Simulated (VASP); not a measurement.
# CdF₂: GW0, energies updated in G on PBE, bands on a path

CdF₂, Fm-3m (no. 225), 3 atoms in the cell. PBE, GW bands on a path; PAW potentials Cd_GW, F_GW (PBE set).

GW scheme: evGW0; Iterations: 3; Orbital cutoff (eV): 600; Response cutoff (eV): 160; Empty bands, in units of the plane waves under the response cutoff: 1; Frequency points: 96.

## Input

INCAR.step1:
```
SYSTEM = CdF2
ALGO = Normal
EDIFF = 1E-8
ENCUT = 600
GGA = PE
ISMEAR = 0
KPAR = 4
LASPH = .TRUE.
LCHARG = .FALSE.
LREAL = .FALSE.
LWAVE = .TRUE.
NELM = 150
PREC = Accurate
SIGMA = 0.05
```

INCAR.step2, as INCAR.step1 but for:
```
- ALGO = Normal
- NELM = 150
+ ALGO = Exact
+ ISTART = 1
+ LOPTICS = .TRUE.
+ NBANDS = 196
+ NELM = 1
```

INCAR.step3:
```
SYSTEM = CdF2
ALGO = EVGW0
ENCUT = 600
ENCUTGW = 160
GGA = PE
ISMEAR = 0
ISTART = 1
KPAR = 4
LASPH = .TRUE.
LCHARG = .FALSE.
LREAL = .FALSE.
LWAVE = .FALSE.
NBANDS = 196
NBANDSGW = 21
NELMGW = 3
NOMEGA = 96
OMEGAMAX = 20
PREC = Accurate
PRECFOCK = Fast
SIGMA = 0.05
```

KPOINTS:
```
k-points
0
Gamma
  6 6 6
```

KPOINTS_OPT:
```
path GXWKGLUWLK,UX
12
line-mode
reciprocal
 0.0000000000  0.0000000000  0.0000000000  G
 0.5000000000  0.0000000000  0.5000000000  X

 0.5000000000  0.0000000000  0.5000000000  X
 0.5000000000  0.2500000000  0.7500000000  W

 0.5000000000  0.2500000000  0.7500000000  W
 0.3750000000  0.3750000000  0.7500000000  K

 0.3750000000  0.3750000000  0.7500000000  K
 0.0000000000  0.0000000000  0.0000000000  G

 0.0000000000  0.0000000000  0.0000000000  G
 0.5000000000  0.5000000000  0.5000000000  L

 0.5000000000  0.5000000000  0.5000000000  L
 0.6250000000  0.2500000000  0.6250000000  U

 0.6250000000  0.2500000000  0.6250000000  U
 0.5000000000  0.2500000000  0.7500000000  W

 0.5000000000  0.2500000000  0.7500000000  W
 0.5000000000  0.5000000000  0.5000000000  L

 0.5000000000  0.5000000000  0.5000000000  L
 0.3750000000  0.3750000000  0.7500000000  K

 0.6250000000  0.2500000000  0.6250000000  U
 0.5000000000  0.0000000000  0.5000000000  X
```

POSCAR:
```
CdF2
1.0
    0.0000000000      2.6940000000      2.6940000000
    2.6940000000      0.0000000000      2.6940000000
    2.6940000000      2.6940000000      0.0000000000
Cd F
1 2
Direct
    0.0000000000      0.0000000000      0.0000000000
    0.7500000000      0.7500000000      0.7500000000
    0.2500000000      0.2500000000      0.2500000000
```

Commands (each step's output is kept before the next begins):
```
cat potpaw_PBE.64/Cd_GW/POTCAR potpaw_PBE.64/F_GW/POTCAR > POTCAR
cp INCAR.step1 INCAR
mpirun -np 4 vasp_std > vasp.out
rm KPOINTS_OPT
cp INCAR.step2 INCAR
mpirun -np 4 vasp_std > vasp.out
cp INCAR.step3 INCAR
mpirun -np 4 vasp_std > vasp.out
```

## Result

- Quasiparticle gap on the path (eV): 5.90
- Starting gap on the path (eV): 3.08
- Direct quasiparticle gap on the path (eV): 6.80
- Direct starting gap on the path (eV): 3.57
- Correction of the gap between the band edges on the mesh (eV): 2.83
- Shift of the valence top (eV): -2.03
- Shift of the conduction bottom (eV): 0.80

Band edges at the points of the path that lie on the mesh, from the valence top (eV):

| point | highest filled, start | highest filled, quasiparticle | lowest empty, start | lowest empty, quasiparticle |
|---|---|---|---|---|
| G | -0.49 | -0.90 | 3.08 | 5.90 |
| X | -0.09 | -0.12 | 8.01 | 11.59 |
| L | -0.39 | -0.67 | 7.18 | 10.69 |

The bands on the path are those of PBE moved by quasiparticle shifts. At path points that lie on the mesh the shifts are the computed ones, and between them they are interpolated.

Limits: the gap still moves in the last iteration.

VASP 6.6.1 took 2060 s on 4 cores (Intel Xeon Platinum 8488C (Sapphire Rapids)), a shared host.
